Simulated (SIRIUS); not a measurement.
# NbC (Niobocarbide) (Fm-3m) in SIRIUS: convergence with k mesh, part 3 of 3

SIRIUS 7.12.0.

## Step 8: With k mesh 12 × 12 × 12

File sirius.json:

```json
{
  "control": {
    "processing_unit": "cpu",
    "std_evp_solver_name": "lapack",
    "gen_evp_solver_name": "lapack",
    "verbosity": 2,
    "print_forces": true,
    "ortho_rf": true,
    "use_second_variation": true,
    "rmt_max": 3.0,
    "num_bands_to_print": 18,
    "save_wf": true
  },
  "parameters": {
    "electronic_structure_method": "full_potential_lapwlo",
    "xc_functionals": ["XC_LDA_X", "XC_LDA_C_PW"],
    "core_relativity": "dirac",
    "valence_relativity": "iora",
    "num_fv_states": 18,
    "smearing": "fermi_dirac",
    "smearing_width": 0.0018374661,
    "pw_cutoff": 22,
    "gk_cutoff": 4.25,
    "lmax_apw": 12,
    "lmax_rho": 8,
    "lmax_pot": 8,
    "num_mag_dims": 0,
    "auto_rmt": 0,
    "ngridk": [12, 12, 12],
    "shiftk": [0, 0, 0],
    "num_dft_iter": 80,
    "energy_tol": 1e-07,
    "density_tol": 1e-05,
    "use_symmetry": true
  },
  "settings": {"tol_ne": 1e-10},
  "iterative_solver": {"type": "exact"},
  "mixer": {"type": "anderson", "beta": 0.5, "max_history": 8},
  "unit_cell": {
    "lattice_vectors": [[0.0, 4.2226875118, 4.2226875118], [4.2226875118, 0.0, 4.2226875118], [4.2226875118, 4.2226875118, 0.0]],
    "atom_types": ["C", "Nb"],
    "atom_files": {"C": "C.json", "Nb": "Nb.json"},
    "atoms": {"C": [[0.5, 0.5, 0.5]], "Nb": [[0.0, 0.0, 0.0]]}
  }
}
```

File C.json:

```json
{
  "name": "carbon",
  "symbol": "C",
  "number": 6,
  "mass": 12.0107,
  "rmin": 1e-06,
  "rmt": 1.6,
  "nrmt": 800,
  "rinf": 14.98,
  "core": "1s",
  "valence": [
    {"basis": [{"enu": 0.27, "dme": 0, "n": 0, "auto": 0}, {"enu": 0.27, "dme": 1, "n": 0, "auto": 0}]},
    {"l": 0, "n": 1, "basis": [{"enu": 0.269, "dme": 0, "n": 0, "auto": 0}]},
    {"l": 1, "n": 2, "basis": [{"enu": 0.37, "dme": 0, "n": 0, "auto": 0}]},
    {"l": 2, "n": 3, "basis": [{"enu": 0.37, "dme": 0, "n": 0, "auto": 0}]},
    {"l": 3, "n": 4, "basis": [{"enu": 0.37, "dme": 0, "n": 0, "auto": 0}]}
  ],
  "lo": [
    {"l": 0, "basis": [{"enu": 0.269, "dme": 0, "n": 0, "auto": 0}, {"enu": 0.269, "dme": 1, "n": 0, "auto": 0}]},
    {"l": 0, "basis": [{"enu": 0.269, "dme": 1, "n": 0, "auto": 0}, {"enu": 0.269, "dme": 2, "n": 0, "auto": 0}]},
    {
      "l": 0,
      "basis": [{"enu": 0.269, "dme": 0, "n": 0, "auto": 0}, {"enu": 4.9565, "dme": 0, "n": 0, "auto": 0}]
    },
    {"l": 1, "basis": [{"enu": 0.37, "dme": 0, "n": 0, "auto": 0}, {"enu": 0.37, "dme": 1, "n": 0, "auto": 0}]},
    {"l": 1, "basis": [{"enu": 0.37, "dme": 1, "n": 0, "auto": 0}, {"enu": 0.37, "dme": 2, "n": 0, "auto": 0}]},
    {"l": 1, "basis": [{"enu": 0.37, "dme": 0, "n": 0, "auto": 0}, {"enu": 5.7606, "dme": 0, "n": 0, "auto": 0}]},
    {"l": 2, "basis": [{"enu": 0.37, "dme": 0, "n": 0, "auto": 0}, {"enu": 0.37, "dme": 1, "n": 0, "auto": 0}]},
    {"l": 2, "basis": [{"enu": 0.37, "dme": 1, "n": 0, "auto": 0}, {"enu": 0.37, "dme": 2, "n": 0, "auto": 0}]},
    {"l": 2, "basis": [{"enu": 0.37, "dme": 0, "n": 0, "auto": 0}, {"enu": 6.4638, "dme": 0, "n": 0, "auto": 0}]},
    {"l": 3, "basis": [{"enu": 0.37, "dme": 0, "n": 0, "auto": 0}, {"enu": 0.37, "dme": 1, "n": 0, "auto": 0}]}
  ],
  "free_atom": [... radial grid and density of the free atom, the start of the SCF ...]
}
```

File Nb.json:

```json
{
  "name": "niobium",
  "symbol": "Nb",
  "number": 41,
  "mass": 92.90638,
  "rmin": 1e-06,
  "rmt": 2.54,
  "nrmt": 800,
  "rinf": 17.91,
  "core": "1s2s2p3s3p3d",
  "valence": [
    {"basis": [{"enu": 0.27, "dme": 0, "n": 0, "auto": 0}, {"enu": 0.27, "dme": 1, "n": 0, "auto": 0}]},
    {"l": 0, "n": 1, "basis": [{"enu": 0.37, "dme": 0, "n": 0, "auto": 0}]},
    {"l": 1, "n": 2, "basis": [{"enu": 0.37, "dme": 0, "n": 0, "auto": 0}]},
    {"l": 2, "n": 3, "basis": [{"enu": 0.37, "dme": 0, "n": 0, "auto": 0}]},
    {"l": 3, "n": 4, "basis": [{"enu": 0.37, "dme": 0, "n": 0, "auto": 0}]}
  ],
  "lo": [
    {"l": 0, "basis": [{"enu": 0.37, "dme": 0, "n": 0, "auto": 0}, {"enu": 0.37, "dme": 1, "n": 0, "auto": 0}]},
    {
      "l": 0,
      "basis": [{"enu": -1.6546, "dme": 0, "n": 4, "auto": 1}, {"enu": -1.6546, "dme": 1, "n": 4, "auto": 1}]
    },
    {
      "l": 0,
      "basis": [{"enu": -1.6546, "dme": 1, "n": 4, "auto": 1}, {"enu": 0.37, "dme": 0, "n": 0, "auto": 0}]
    },
    {"l": 0, "basis": [{"enu": 0.37, "dme": 0, "n": 0, "auto": 0}, {"enu": 2.85, "dme": 0, "n": 0, "auto": 0}]},
    {"l": 1, "basis": [{"enu": 0.37, "dme": 0, "n": 0, "auto": 0}, {"enu": 0.37, "dme": 1, "n": 0, "auto": 0}]},
    {
      "l": 1,
      "basis": [{"enu": -0.7822, "dme": 0, "n": 4, "auto": 1}, {"enu": -0.7822, "dme": 1, "n": 4, "auto": 1}]
    },
    {
      "l": 1,
      "basis": [{"enu": -0.7822, "dme": 1, "n": 4, "auto": 1}, {"enu": 0.37, "dme": 0, "n": 0, "auto": 0}]
    },
    {"l": 1, "basis": [{"enu": 0.37, "dme": 0, "n": 0, "auto": 0}, {"enu": 3.222, "dme": 0, "n": 0, "auto": 0}]},
    {"l": 2, "basis": [{"enu": 0.37, "dme": 0, "n": 0, "auto": 0}, {"enu": 0.37, "dme": 1, "n": 0, "auto": 0}]},
    {"l": 2, "basis": [{"enu": 0.37, "dme": 1, "n": 0, "auto": 0}, {"enu": 0.37, "dme": 2, "n": 0, "auto": 0}]},
    {"l": 2, "basis": [{"enu": 0.37, "dme": 0, "n": 0, "auto": 0}, {"enu": 2.788, "dme": 0, "n": 0, "auto": 0}]},
    {"l": 3, "basis": [{"enu": 0.37, "dme": 0, "n": 0, "auto": 0}, {"enu": 0.37, "dme": 1, "n": 0, "auto": 0}]},
    {"l": 3, "basis": [{"enu": 0.37, "dme": 0, "n": 0, "auto": 0}, {"enu": 3.067, "dme": 0, "n": 0, "auto": 0}]}
  ],
  "free_atom": [... radial grid and density of the free atom, the start of the SCF ...]
}
```

File sirius_start.json:

```json
{
  "control": {
    "processing_unit": "cpu",
    "std_evp_solver_name": "lapack",
    "gen_evp_solver_name": "lapack",
    "verbosity": 1,
    "print_forces": false,
    "ortho_rf": true,
    "use_second_variation": true,
    "rmt_max": 3.0,
    "num_bands_to_print": 18,
    "save_wf": false
  },
  "parameters": {
    "electronic_structure_method": "full_potential_lapwlo",
    "xc_functionals": ["XC_LDA_X", "XC_LDA_C_PW"],
    "core_relativity": "dirac",
    "valence_relativity": "iora",
    "num_fv_states": 18,
    "smearing": "fermi_dirac",
    "smearing_width": 0.0055123983,
    "pw_cutoff": 22,
    "gk_cutoff": 3.4,
    "lmax_apw": 12,
    "lmax_rho": 8,
    "lmax_pot": 8,
    "num_mag_dims": 0,
    "auto_rmt": 0,
    "ngridk": [5, 5, 5],
    "shiftk": [0, 0, 0],
    "num_dft_iter": 30,
    "energy_tol": 0.01,
    "density_tol": 0.05,
    "use_symmetry": true
  },
  "settings": {"tol_ne": 1e-10},
  "iterative_solver": {"type": "exact"},
  "mixer": {"type": "anderson", "beta": 0.5, "max_history": 8},
  "unit_cell": {
    "lattice_vectors": [[0.0, 4.2226875118, 4.2226875118], [4.2226875118, 0.0, 4.2226875118], [4.2226875118, 4.2226875118, 0.0]],
    "atom_types": ["C", "Nb"],
    "atom_files": {"C": "C.json", "Nb": "Nb.json"},
    "atoms": {"C": [[0.5, 0.5, 0.5]], "Nb": [[0.0, 0.0, 0.0]]}
  }
}
```

Potentials or basis: all-electron FP-LAPW, apw+lo standard.

Run with:

```sh
OMP_NUM_THREADS=1 sirius.scf --input=sirius_start.json --output=start.json
OMP_NUM_THREADS=1 sirius.scf --input=sirius.json --output=output.json --task=1
```

The program printed:

```text
[info] SIRIUS version : 7.12.0
[info] number of MPI ranks           : 1
[info] MPI grid                      : 1 1
[info] maximum number of OMP threads : 1
[fft] FFT context for density and potential
[fft] =====================================
[fft]   plane wave cutoff                     : 22
[fft]   grid size                             : 45 45 45   total : 91125
[fft]   grid limits                           : -22 22   -22 22   -22 22
[fft]   number of G-vectors within the cutoff : 26933
[fft]   number of G-shells                    : 739
[fft] FFT context for coarse grid
[fft] =====================================
[fft]   plane wave cutoff                     : 8.5
[fft]   grid size                             : 20 20 20   total : 8000
[fft]   grid limits                           : -9 10   -9 10   -9 10
[fft]   number of G-vectors within the cutoff : 1471
[fft]   number of G-shells                    : 60
[unit cell] lattice vectors
[unit cell]   a1 :       0.0000000000      4.2226875118      4.2226875118
[unit cell]   a2 :       4.2226875118      0.0000000000      4.2226875118
[unit cell]   a3 :       4.2226875118      4.2226875118      0.0000000000
[unit cell] reciprocal lattice vectors
[unit cell]   b1 :      -0.7439794313      0.7439794313      0.7439794313
[unit cell]   b2 :       0.7439794313     -0.7439794313      0.7439794313
[unit cell]   b3 :       0.7439794313      0.7439794313     -0.7439794313
[unit cell] unit cell volume :       150.59024063 [a.u.^3]
[unit cell] 1/sqrt(omega)    :         0.08148949
[unit cell] MT volume        :        85.79925785 (56.98%)
[unit cell] IT volume        :        64.79098278 (43.02%)
[unit cell] number of atom types : 2
[unit cell] type id : 0 symbol :  C mt_radius :   1.600000 num_atoms : 1
[unit cell] type id : 1 symbol : Nb mt_radius :   2.540000 num_atoms : 1
[unit cell] total number of atoms : 2
[unit cell] number of symmetry classes : 2
[unit cell] atom id  type id  class id             position                      vector_field
[unit cell] ------------------------------------------------------------------------------------------
[unit cell]      0        0        0      0.50000   0.50000   0.50000      0.00000   0.00000   0.00000
[unit cell]      1        1        1      0.00000   0.00000   0.00000      0.00000   0.00000   0.00000
[unit cell] atom id         position (Cartesian, a.u.)
[unit cell] ---------------------------------------------
[unit cell]      0       4.222688    4.222688    4.222688
[unit cell]      1       0.000000    0.000000    0.000000
[unit cell] class id : 0 atom id : 0
[unit cell] class id : 1 atom id : 1
[unit cell] minimum bond length:     4.222688
[sym] space group number   : 225
[sym] international symbol : Fm-3m
[... 382 lines left out ...]
[diagonalize] ik:   70   -1.574862   -0.713044   -0.704656   -0.700802    0.045400    0.300229    0.309901    0.316832    0.471514    0.557290    0.581140    0.622127    0.683609    0.909135    0.909316    0.992617    1.107149    1.166243
[diagonalize] ik:   71   -1.574861   -0.708885   -0.708885   -0.700950    0.054237    0.292361    0.302212    0.302212    0.518646    0.518646    0.581216    0.652962    0.663290    0.939656    0.939656    0.957579    1.080324    1.173993
[generate_core_charge_density] atom class : 0
[generate_core_charge_density]   n,l,k : 1 0 1  energy :          -9.19853423
[generate_core_charge_density] atom class : 1
[generate_core_charge_density]   n,l,k : 1 0 1  energy :        -689.33401383
[generate_core_charge_density]   n,l,k : 2 0 1  energy :         -95.94462714
[generate_core_charge_density]   n,l,k : 2 1 1  energy :         -88.06745505
[generate_core_charge_density]   n,l,k : 2 1 2  energy :         -84.55382300
[generate_core_charge_density]   n,l,k : 3 0 1  energy :         -15.51455232
[generate_core_charge_density]   n,l,k : 3 1 1  energy :         -12.54739288
[generate_core_charge_density]   n,l,k : 3 1 2  energy :         -11.97743000
[generate_core_charge_density]   n,l,k : 3 2 2  energy :          -6.71757269
[generate_core_charge_density]   n,l,k : 3 2 3  energy :          -6.61133614
[... 19 lines left out ...]
[find] valence_eval_sum               :      -4.85781076
[find] core_eval_sum                  :   -2273.53878305
[find] kinetic energy                 :    3986.28107571
[find] enuc                           :   -4667.71261382
[find] <rho|V^{XC}>                   :    -159.16291652
[find] <rho|E^{XC}>                   :    -120.11562184
[find] <mag|B^{XC}>                   :       0.00000000
[find] <rho|V^{H}>                    :   -6105.51475301
[find] smearing (-TS)                 :      -0.00036789
[find] SCF correction                 :      -0.00058698
[find] Total energy                   :   -3854.30512343 (Ha),   -7708.61024686 (Ry)
[find] Free energy (E-TS)             :   -3854.30549132 (Ha),   -7708.61098264 (Ry)
[find] band gap (eV)                  :       0.00000000
[find] Efermi                         :       0.47368675
[find] iteration : 5, RMS (target) : 5.0519e-06 (1.0000e-05) , energy difference (target) : 3.0588e-08 (1.0000e-07)
[find] converged after 6 SCF iterations!
Warning in function "check_num_electrons" at src/density/density.cpp:1179
wrong number of electrons
  obtained value : 47
  target value : 47
  difference : 2.65602e-05
  total core leakage : 2.4649e-05
    atom class : 0, core leakage : 2.31592e-05
    atom class : 1, core leakage : 1.48979e-06
[find] Charges and magnetic moments
[find] --------------------------------------------------------------------------------
[find] atom      charge    core leakage
[find] --------------------------------------------------------------------------------
[find]    0    4.728320    2.315922e-05
[find]    1   39.313596    1.489785e-06
[find] total core leakage    : 2.46490102e-05
[find] interstitial charge   : 2.958057
[find] total charge          : 46.999973
[find] Energy
[find] --------------------------------------------------------------------------------
[find] valence_eval_sum               :      -4.85781076
[find] core_eval_sum                  :   -2273.53878305
[find] kinetic energy                 :    3986.28107571
[find] enuc                           :   -4667.71261382
[find] <rho|V^{XC}>                   :    -159.16291652
[find] <rho|E^{XC}>                   :    -120.11562184
[find] <mag|B^{XC}>                   :       0.00000000
[find] <rho|V^{H}>                    :   -6105.51475301
[find] smearing (-TS)                 :      -0.00036789
[find] SCF correction                 :      -0.00058698
[find] Total energy                   :   -3854.30512343 (Ha),   -7708.61024686 (Ry)
[find] Free energy (E-TS)             :   -3854.30549132 (Ha),   -7708.61098264 (Ry)
[find] band gap (eV)                  :       0.00000000
[find] Efermi                         :       0.47368675
[ground_state]
[ground_state] ==== total Forces in Ha/bohr =====
[ground_state] atom:    0, force:       0.0000000      0.0000000      0.0000000
[ground_state] atom:    1, force:       0.0000000      0.0000000      0.0000000
[ground_state] ==== contribution from density =====
[ground_state] atom:    0, force:       0.0000000      0.0000000      0.0000000
[ground_state] atom:    1, force:       0.0000000      0.0000000      0.0000000
[ground_state] ==== contribution from Hartree potential =====
[ground_state] atom:    0, force:       0.0000000      0.0000000      0.0000000
[ground_state] atom:    1, force:       0.0000000      0.0000000      0.0000000
[ground_state] ==== contribution from IBS =====
[ground_state] atom:    0, force:       0.0000000      0.0000000      0.0000000
[ground_state] atom:    1, force:       0.0000000      0.0000000      0.0000000
```

Wall time 68 s (1 thread of Arm Neoverse V1, shared host); peak memory 0.57 GiB.

Results:

```
Free energy                                       : -104880.9954 eV
Band gap on the k mesh                            : none (metal or under the smearing width)
All electrons inside the program's atomic spheres : Nb 39.31; C 4.73 (radii C 1.6, Nb 2.54 bohr)
```

## Step 9: The series at a glance

| k mesh | energy less the tightest run, at zero smearing (meV/atom) | SCF cycles | CPU time (s) | peak memory (GiB) |
| --- | --- | --- | --- | --- |
| 2 × 2 × 2 | 761.49 | 11 | 54 | 0.37 |
| 3 × 3 × 3 | 228.68 | 9 | 51 | 0.38 |
| 4 × 4 × 4 | 82.95 | 9 | 41 | 0.39 |
| 6 × 6 × 6 | -14.15 | 7 | 42 | 0.41 |
| 8 × 8 × 8 | -0.59 | 7 | 50 | 0.45 |
| 10 × 10 × 10 | -9.54 | 6 | 56 | 0.5 |
| 12 × 12 × 12 | 0.00 | 6 | 68 | 0.57 |

Not settled before the last step: the energy (to 1 meV/atom). Meshes of other sizes hit other points, so gaps and Fermi surfaces needn't settle smoothly. The tightest run that finished is the yardstick and may itself not be fully converged.
